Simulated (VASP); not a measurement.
NiS:

```xyz
4
Lattice="3.4250 0.0000 0.0000 -1.7125 2.9661 0.0000 0.0000 0.0000 5.3400" Properties=species:S:1:pos:R:3 pbc="T T T"
Ni    0.0000    0.0000    0.0000
Ni    0.0000    0.0000    2.6700
S     0.0000    1.9774    1.3350
S     1.7125    0.9887    4.0050
```

Base run:

- Program: VASP 6.6.1
- Functional: PBE
- Potentials or basis: VASP PAW PBE potentials, release 64 (Ni, S)
- Cutoff: 520 eV
- k mesh: 6 × 6 × 4
- Occupations: gaussian, width 0.05 eV
- Spin: collinear spin, ferromagnetic start
- Starting moments: [1.0, 1.0, 0.0, 0.0] μB
- Hubbard terms: Ni d U = 8 eV

Its results: band gap on the k mesh 0.93 eV, direct; pressure 14.6 GPa; net moment 4.00 μB per cell; site moments Ni +1.74; S +0.19 μB.

**Question.** The run is repeated on the same cell with these changes: hubbard terms from Ni d U = 8 eV to Ni d U = 4 eV. What comes out?

**Answer.** Band gap on the k mesh none (metal or under the smearing width); pressure 9.3 GPa; net moment 3.51 μB per cell; site moments Ni +1.40; S +0.25 μB.

A k mesh can miss the band edges.

Run times: of two timed runs behind this (PBE+U single point; inputs of 4 atoms), the shorter needed 1.9 min of wall time and the longer 2.2 min, on one MPI rank of AMD EPYC 7R43 (Zen 3). Launch command: `mpirun -np 1 vasp_std > vasp.out`. The hosts were shared with other jobs, which can slow a run.
